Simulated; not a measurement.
A run of the program is set up as follows.

input.yaml

```yaml
crystal:
  lattice:
    - [2.34185, -1.7113, 0.0]
    - [2.34185, 1.7113, 0.0]
    - [-0.8500274268, 0.0, 5.0578693947]
  atoms:
    - { symbol: Cu, position: [0.5, 0.0, 0.5] }
    - { symbol: Cu, position: [0.0, 0.5, 0.0] }
    - { symbol: O, position: [0.4184, 0.5816, 0.75] }
    - { symbol: O, position: [0.5816, 0.4184, 0.25] }
hamiltonian:
  xc: pbe
  pseudopotentials: { kind: paw }
kpoints:
  mp_grid: { grid: [7, 7, 4] }
scf:
  occupations: { method: fermi_dirac, width: 0.05 }
phonons:
  method: dfpt
```

Potentials or basis: built-in PAW.

Command:

```console
$ dft run input.yaml --threads 2 --pin off --max-ram 5632MiB --backend cpu --events-out ev --progress --plain --runs-dir out
```

Question: What does it give for the highest phonon frequency at Γ?

Answer: 493 cm⁻¹.

Question: Estimate the band gap on the k mesh.

Answer: None (metal or under the smearing width).

Phonon frequencies in cm⁻¹ (negative: imaginary):
| q point | frequencies |
| --- | --- |
| (0.000, 0.000, 0.000) | 0 0 0 138 156 286 293 315 406 459 486 493 |

Caveat: the run has no spin polarisation; semilocal functionals often make such compounds metallic where correlation or magnetic order opens a gap, which also shifts bond lengths. With open d or f shells a metallic result of PBE can be an artefact of self-interaction; +U or a hybrid may open a gap.

The PBE phonon run behind this took 78 s of wall time on 2 threads of Intel Xeon at 2.5 GHz (Skylake/Cascade Lake), with a peak memory of 0.69 GiB. The host was shared with other jobs. The program was a development build.
